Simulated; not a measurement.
NbPd2:

```
CELL_PARAMETERS angstrom
-1.41761 1.97229 4.22047
1.41761 -1.97229 4.22047
1.41761 1.97229 -4.22047
ATOMIC_POSITIONS crystal
Pd 0.33342 0.33342 0.00000
Pd 0.66658 0.66658 0.00000
Nb 0.00000 0.00000 0.00000
```

The cell comes from a database or a generator and needn't be the stable form of this composition.

* Program: an electronic-structure code
* Task: single point
* Functional: PBEsol
* Potentials or basis: built-in PAW
* Cutoff: 420 eV (not typed: the program's choice for these potentials)
* k mesh: 11 × 11 × 11
* Occupations: fermi-dirac, width 0.05 eV
* Spin: no spin polarisation

On this cell: pressure -6.3 GPa; largest force 0.068 eV/Å; band gap on the k mesh none (metal or under the smearing width).

The same run follows on a disturbed copy (atoms moved at random, drawn with an rms of 0.05 Å):

```
CELL_PARAMETERS angstrom
-1.41761 1.97229 4.22047
1.41761 -1.97229 4.22047
1.41761 1.97229 -4.22047
ATOMIC_POSITIONS crystal
Pd 0.33325 0.32133 0.98574
Pd 0.67335 0.65913 0.00521
Nb 0.99844 0.99301 0.99051
```

Question: What changes?

Answer: The energy (extrapolated to zero smearing) moves by +3.6 meV/atom; pressure -6.0 GPa; largest force 0.415 eV/Å; band gap on the k mesh none (metal or under the smearing width).

Forces on the atoms (eV/Å):
```
Pd   0.083  0.151 -0.102
Pd  -0.068 -0.356  0.202
Nb  -0.016  0.205 -0.100
```

Stress tensor (GPa, compression positive):
```
-5.70  0.06 -0.01
 0.06 -6.36  0.15
-0.01  0.15 -6.01
```

Caveats: the PAW data sets come from PBE, with cores solved anew for the run's functional, which leaves a small shift of forces and pressure.

Time and hardware: of two timed runs behind this (PBEsol single point; inputs of 3 atoms), the shorter took 9.1 s of wall time and the longer 35 s, on one thread of Intel Xeon at 2.3 GHz. Launch command: `dft run input.yaml --threads 1 --pin off --max-ram 3584MiB --backend cpu --events-out ev --progress --plain --runs-dir out`. The hosts were shared, and the program was a development build.
